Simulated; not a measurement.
# TiO2: element swaps in one structure

The task here is to estimate one member of a computed series from the others.

Computed with an electronic-structure code (DFT PBE+U, scalar-relativistic, plane waves, PAW, unless a step's input says otherwise).

1 further run of the same task is left out (set aside as unsound or not needed).

## The system as given

It takes space group I4_1/amd (No. 141, tetragonal). The conventional cell has a = 3.818 Å, b = 3.818 Å, c = 9.775 Å, α = 90.00°, β = 90.00°, γ = 90.00°. Around Ti (site symmetry -4m2) lie 6 O at 1.96 to 2.01 Å. Around O (site symmetry 2mm) lie 3 Ti at 1.96 to 2.01 Å.

As a file:

```xyz
6
Lattice="-1.9090 1.9090 4.8876 1.9090 -1.9090 4.8876 1.9090 1.9090 -4.8876" Properties=species:S:1:pos:R:3 pbc="T T T"
Ti    0.0000    0.0000    0.0000
Ti    0.0000    1.9090    2.4438
O     0.0000    1.9090    4.4506
O     0.0000    0.0000    2.0068
O     0.0000    1.9090    0.4370
O     0.0000    0.0000    7.7683
```

It goes back to an entry of the Materials Project.

This cell was relaxed beforehand with the same method: volume 11.87 Å³/atom, gap on the mesh 2.65 eV.

Set-up of the first run:

input.yaml

```yaml
crystal:
  lattice:
    - [-1.8211010241, 1.8211010241, 4.6625103961]
    - [1.8211010241, -1.8211010241, 4.6625103961]
    - [1.8211010241, 1.8211010241, -4.6625103961]
  atoms:
    - { symbol: Mn, position: [0.0, 0.0, 0.0], spin: 4.0 }
    - { symbol: Mn, position: [0.75, 0.25, 0.5], spin: 4.0 }
    - { symbol: O, position: [0.9552981746, 0.4552981746, 0.5] }
    - { symbol: O, position: [0.2052981746, 0.2052981746, 0.0] }
    - { symbol: O, position: [0.5447018254, 0.0447018254, 0.5] }
    - { symbol: O, position: [0.7947018254, 0.7947018254, 0.0] }
basis:
  ecutwfc: 420
kpoints:
  mp_grid: { grid: [8, 8, 8] }
hamiltonian:
  xc: pbe
  hubbard: { sites: [{ species: Mn, l: d, u_eff: 3.9 }] }
scf:
  occupations: { method: gaussian, width: 0.1 }
  lower_state_search: "off"
output:
  forces: true
  stress: true
  eigenvalues: true
  populations: true
magnetization:
  spin_polarized: true
```

Started as:

```console
> dft run input.yaml --threads 1 --pin off --max-ram 2560MiB --backend cpu --events-out ev --progress --plain --runs-dir out
```

Among the steps run: A first look at the start (MnO2); Coarse relaxation (MnO2); The relaxation (MnO2).

One of the session's tables, all rows but one given; the rest of the session is left out.

Lengths are those of the vectors of the cell that was run:

```
   swap  volume (Å³/atom)  a (Å)  b (Å)  c (Å)
   none             11.87  5.584  5.584  5.584
Ti → Hf             14.33  6.033  6.033  6.033
Ti → Zr             14.58  6.087  6.087  6.087
Ti → Mn                 ?      ?      ?      ?
```

Q: Estimate the row for Ti → Mn from the others.

The run gave: volume (Å³/atom): 10.88; a (Å): 5.299; b (Å): 5.299; c (Å): 5.299. In the column «volume (Å³/atom)» it is the lowest.

Lengths are those of the computed cell. Rows of earlier swaps come from the sessions before.

To keep in mind: The magnetic state reached may not be the lowest one. Warnings in the runs' records: filled band counts differ across k points.

Timing: 7 of the runs behind this (inputs of 6 atoms) took 13 s to 2.9 min of wall time each (median 20 s), on one thread of Arm Neoverse V2. For example: PBE+U single point, 20 s; PBE cell relaxation, 22 s; PBE+U cell relaxation (2 runs), 1.8 to 2.9 min each. Each time covers all that its run computed. The hosts were shared with other jobs. The program was a development build.
